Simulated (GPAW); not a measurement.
SnS in GPAW: the effect of exact-exchange share

SnS:

```
Sn S
1.0
     0.00000    3.26514    3.26514
     3.26514    0.00000    3.26514
     3.26514    3.26514    0.00000
Sn S
1 1
Direct
  0.00000 0.00000 0.00000
  0.25000 0.25000 0.25000
```

Measurements of this composition are mostly on another form, of space group No. 62.

Alike in all runs:

* Program: GPAW 26.7.0
* Task: single point
* Potentials or basis: GPAW PAW data sets (gpaw-data 1.2.1)
* Cutoff: 450 eV
* Basis: pw
* k mesh: 2 × 2 × 2
* Occupations: fermi-dirac, width 0.05 eV
* Spin: no spin polarisation

| exact-exchange share | functional | gap on the mesh (eV) |
| --- | --- | --- |
| 0.1 | PBEh(alpha) | 1.25 |
| 0.2 | PBEh(alpha) | 1.74 |
| 0.25 | PBE0 | 1.99 |
| 0.35 | PBEh(alpha) | 2.49 |
| 0.5 | PBEh(alpha) | ? |

Question: What does the run with exact-exchange share 0.5 give?

Answer: gap on the mesh 3.24 eV.

Worked out: A straight line through the other rows of the gap on the mesh, of slope 4.96 eV per unit of exact-exchange share, extrapolates to 3.23 eV, against the run's 3.24.

Caveats: all runs use coarse meshes; exact exchange converges slowly with the k mesh, and this mesh is small; spin-orbit coupling is left out, which moves the levels of the heavy elements.

A k mesh can miss the band edges.

Wall-clock times with 2 atoms in the input: PBE0 single point, 68 s; PBEh(alpha) single point (4 runs), 63 s to 1.8 min each. They ran on 4 MPI ranks of Intel Xeon Platinum 8259CL (Skylake/Cascade Lake). This isn't a like-for-like benchmark. The hosts were shared with other jobs, which can slow a run.
